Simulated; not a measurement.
## KAu₅ at several levels of theory

One geometry, relaxed with PBE, and single points on it; plane waves with PAW potentials, scalar-relativistic unless the row names spin-orbit coupling. No spin polarisation. Meshes are on the primitive cell of 6 atoms. Gaps are the least over mesh and band path; pressure is positive in compression. Smearing is Gaussian, 0.10 eV.

```cif
data_structure
_symmetry_space_group_name_H-M 'P 1'
_symmetry_Int_Tables_number 1
_cell_length_a 5.8210
_cell_length_b 5.8210
_cell_length_c 4.5243
_cell_angle_alpha 90.000
_cell_angle_beta 90.000
_cell_angle_gamma 120.000
_cell_volume 132.76
loop_
_atom_site_label
_atom_site_type_symbol
_atom_site_fract_x
_atom_site_fract_y
_atom_site_fract_z
_atom_site_occupancy
K1 K 0.00000 0.00000 0.00000 1
Au1 Au 0.50000 0.00000 0.50000 1
Au2 Au 0.50000 0.50000 0.50000 1
Au3 Au 0.00000 0.50000 0.50000 1
Au4 Au 0.33333 0.66667 0.00000 1
Au5 Au 0.66667 0.33333 0.00000 1
```

```json
{"level": "PBE", "cutoff (eV)": "420", "k mesh": "9×9×8", "gap (eV)": "0", "pressure (GPa)": "0.0", "rough cost with bands (core-min)": "2.1"}
```

Task: What do r2SCAN, PBE with spin-orbit coupling, PBEsol give on the same cell?

Result:
```json
{"level": "r2SCAN", "cutoff (eV)": "500", "k mesh": "9×9×8", "gap (eV)": "0", "pressure (GPa)": "-2.8", "rough cost with bands (core-min)": "3"}
{"level": "PBE with spin-orbit coupling", "cutoff (eV)": "420", "k mesh": "9×9×8", "gap (eV)": "0", "pressure (GPa)": "-1.0", "rough cost with bands (core-min)": "10"}
{"level": "PBEsol", "cutoff (eV)": "420", "k mesh": "9×9×8", "gap (eV)": "0", "pressure (GPa)": "-5.2", "rough cost with bands (core-min)": "2.4"}
```

Spin-orbit coupling is left out except in a row that names it, which matters for the bands of heavy elements.

Hardware used for the timed runs behind this: one thread of Arm Neoverse V2. The hosts were shared, and the program was a development build.
